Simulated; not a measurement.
## Li$_{2}$PdO$_{2}$, one cell by several methods

```xyz
5
Lattice="-1.4875 1.8700 4.6770 1.4875 -1.8700 4.6770 1.4875 1.8700 -4.6770" Properties=species:S:1:pos:R:3 pbc="T T T"
Li    0.0000    0.0000    2.4788
Li    0.0000    0.0000    6.8752
Pd    0.0000    0.0000    0.0000
O     1.4875    0.0000    1.3376
O     0.0000    1.8700    3.3394
```

Atoms are numbered in the order listed.

The conventional cell has a = 2.975 Å, b = 3.740 Å, c = 9.354 Å, α = 90.00°, β = 90.00°, γ = 90.00°. Li (atom 1) is surrounded by 4 O at 1.87 to 2.06 Å. Pd (atom 3) has 4 O at 2.00 Å as nearest neighbours. O (atom 4) is surrounded by 4 Li at 1.87 to 2.06 Å and 2 Pd at 2.00 Å.

The geometry is COD entry 1528454, unchecked; take it as a test cell.

Methods: DFT, PBE, PAW with the program's default frozen-core files, scalar-relativistic; DFT, PBE, all-electron PAW with datasets made for the crystal, scalar-relativistic.

For PAW: a Γ-centred 9×11×13 k mesh, Fermi–Dirac smearing of 0.08 eV, cutoff 420 eV, no spin polarisation; this mesh doesn't keep the crystal's whole symmetry, which leaves small spurious terms. The crystal-made all-electron datasets (AE datasets) take a cutoff of 460 eV at this cell. The runs share mesh, smearing and spin set-up. Plane-wave (PAW) pressures include the program's estimate of the Pulay term.

Stress and pressure are positive in compression.

Levels count from the top of the valence band.

PAW results:

```json
{"quantity": "pressure (GPa)", "PAW": "9.03"}
{"quantity": "stress xx (GPa)", "PAW": "14.87"}
{"quantity": "stress yy (GPa)", "PAW": "0.05"}
{"quantity": "stress zz (GPa)", "PAW": "12.16"}
{"quantity": "force on Li1, z (eV/Å)", "PAW": "1.029"}
{"quantity": "force on O4, z (eV/Å)", "PAW": "1.212"}
{"quantity": "band gap (eV)", "PAW": "1.381"}
{"quantity": "highest filled level at F2 (eV)", "PAW": "-0.404"}
{"quantity": "lowest empty level at F2 (eV)", "PAW": "1.758"}
{"quantity": "highest filled level at Γ (eV)", "PAW": "-0.423"}
{"quantity": "lowest empty level at Γ (eV)", "PAW": "1.888"}
```

Task: What does crystal-made all-electron datasets give for the same quantities?

Result: 
```csv
quantity,AE datasets
pressure (GPa),9.05
stress xx (GPa),14.95
stress yy (GPa),-0.02
stress zz (GPa),12.21
"force on Li1, z (eV/Å)",1.025
"force on O4, z (eV/Å)",1.226
band gap (eV),1.392
highest filled level at F2 (eV),-0.406
lowest empty level at F2 (eV),1.771
highest filled level at Γ (eV),-0.425
lowest empty level at Γ (eV),1.895
```

Timing: of two timed runs behind this (inputs of 5 atoms), the shorter took 58 s of wall time and the longer 3.4 min, on 2 threads (processor not recorded). The program was a development build.
